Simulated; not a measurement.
# One structure type (P6/mmm), one member withheld

All numbers below come from DFT, PBEsol, all-electron LAPW, scalar-relativistic.

All cells have space group P6/mmm and are held fixed (conventional cell and sites). Prototypes and MP cells are computed structures that needn't be known or stable phases of these compounds. Gaps are the smallest over the k mesh and a high-symmetry path; Bader charges come from PAW runs of the same cells. Semilocal functionals give too small gaps and can close them; gaps under 0.4 eV may also close off the mesh.

Spin–orbit coupling is left out, though it moves levels of the heavy atoms by tenths of an eV or more.

NaHg2: a = 5.03 Å, b = 5.03 Å, c = 3.23 Å, α = 90.00°, β = 90.00°, γ = 120.00°; Na 1a (0.000 0.000 0.000), Hg 2d (0.333 0.667 0.500); 8×8×10 mesh, smearing 0.05 eV, COD 2310236, reported
LaGa2: a = 4.31 Å, b = 4.31 Å, c = 4.43 Å, α = 90.00°, β = 90.00°, γ = 120.00°; La 1a (0.000 0.000 0.000), Ga 2d (0.667 0.333 0.500); 11×11×9 mesh, smearing 0.05 eV, COD 8101139, measured
BaAu2: a = 4.80 Å, b = 4.80 Å, c = 4.12 Å, α = 90.00°, β = 90.00°, γ = 120.00°; Ba 1a (0.000 0.000 0.000), Au 2d (0.333 0.667 0.500); 9×9×9 mesh, smearing 0.03 eV, COD 1510358, reported

```csv
compound,P (GPa),gap (eV),Bader charges (e)
LaGa2,-1.9,none,"La +1.31, Ga -0.66"
BaAu2,-0.7,none,"Ba +1.31, Au -0.65"
```

(1) Predict the row of NaHg2 (no spin polarisation).

Results:

(1) P (GPa): -0.1, gap (eV): none, Bader charges (e): Na +0.79, Hg -0.40.

Timing: 6 timed runs behind this (inputs of 3 atoms) took 25 s to 3.5 min of wall time each (median 78 s), on one thread of Arm Neoverse V1. Launch command: `dft run input.yaml --threads 1 --pin off --max-ram 4096MiB --backend cpu --events-out ev --progress --plain --runs-dir out`. The hosts were shared with other jobs. The program was a development build.
